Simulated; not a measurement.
# Cu3Pt: further runs on the relaxed cell

The task here is to estimate one member of a computed series from the others.

Method: DFT PBEsol, scalar-relativistic, plane waves, PAW.

1 further run of the same task is left out (set aside as unsound or not needed).

## The starting structure

The structure is cubic, space group Pm-3m (No. 221). Conventional cell: a = 3.666 Å, b = 3.666 Å, c = 3.666 Å, α = 90.00°, β = 90.00°, γ = 90.00°. Cu (site symmetry 4/mmm) has 8 Cu at 2.59 Å and 4 Pt at 2.59 Å in its first shell of neighbours. Pt (site symmetry m-3m) has 12 Cu at 2.59 Å in its first shell of neighbours.

Coordinates:

```
CELL_PARAMETERS angstrom
3.66650 0.00000 0.00000
0.00000 3.66650 0.00000
0.00000 0.00000 3.66650
ATOMIC_POSITIONS crystal
Cu 0.00000 0.50000 0.50000
Cu 0.50000 0.00000 0.50000
Cu 0.50000 0.50000 0.00000
Pt 0.00000 0.00000 0.00000
```

It is the result of an earlier relaxation at this level (volume 12.32 Å³/atom; gap on the mesh: none (metal)).

The first run:

input.yaml

```yaml
crystal:
  lattice:
    - [3.6664969603, 0.0, 0.0]
    - [0.0, 3.6664969603, 0.0]
    - [0.0, 0.0, 3.6664969603]
  atoms:
    - { symbol: Cu, position: [0.0, 0.5, 0.5] }
    - { symbol: Cu, position: [0.5, 0.0, 0.5] }
    - { symbol: Cu, position: [0.5, 0.5, 0.0] }
    - { symbol: Pt, position: [0.0, 0.0, 0.0] }
basis:
  ecutwfc: 420
kpoints:
  mp_grid: { grid: [12, 12, 12] }
  band_path:
    path:
      - [[0.0, 0.0, 0.0], [0.0, 0.5, 0.0], [0.5, 0.5, 0.0], [0.0, 0.0, 0.0], [0.5, 0.5, 0.5], [0.0, 0.5, 0.0]]
      - [[0.5, 0.5, 0.5], [0.5, 0.5, 0.0]]
    npoints: 14
hamiltonian:
  xc: pbesol
scf:
  occupations: { method: gaussian, width: 0.1 }
  n_extra_bands: 10
output:
  forces: true
  stress: true
  eigenvalues: true
  populations: true
  dos: { projected: true, de: 0.02, nscf_kmesh: { grid: [18, 18, 18] } }
  bader: true
  write_density: true
  write_potential: true
  elf: true
  volumetric_format: npy
```

Command:

```
dft run input.yaml --threads 1 --pin off --max-ram 2560MiB --backend cpu --events-out ev --progress --plain --runs-dir out
```

Among the steps run: Bands, states and charges; Back to the database's cell; The cell scaled to 0.97 of its volume; Point at V/V0 = 1.03; The cell scaled to 0.94 of its volume; Volume × 1.06; Volume × 0.91; Volume × 1.10; Point at V/V0 = 0.88.

One table of the session follows, with a row left open; its other results are not shown here.

It belongs to the step «Equation of state». 

```
volume (Å³/atom)  energy above the lowest point (meV/atom)  pressure (GPa)
          10.844                                     143.2           35.26
          11.213                                      75.3           23.91
          11.583                                      31.4           14.46
          11.953                                       7.4            6.59
          12.322                                       0.0            0.03
          12.692                                       6.5           -5.44
          13.062                                         ?               ?
          13.555                                      62.9          -14.84
```

**Question.** Estimate the row for volume (Å³/atom) = 13.062.

Worked estimate for «energy above the lowest point (meV/atom)». A straight line through the neighbours (12.692, 6.5) and (13.555, 62.9) gives 6.5 + (62.9 − 6.5) × (13.062 − 12.692) / (13.555 − 12.692) = 30.7; a parabola fitted to 3 rows on both sides gives 23.6.

As computed: energy above the lowest point (meV/atom): 24.4; pressure (GPa): -9.98. In «energy above the lowest point (meV/atom)» the line misses by +6.3 and the parabola by -0.8.

Wall-clock times with 4 atoms in the input, where recorded: PBEsol single point (9 runs), 7.9 to 61 s each; PBEsol cell relaxation, 60 s. They ran on one thread of various Arm Neoverse and Intel Xeon processors. The times give a sense of scale, and aren't a controlled comparison. The hosts were shared, and the program was a development build.
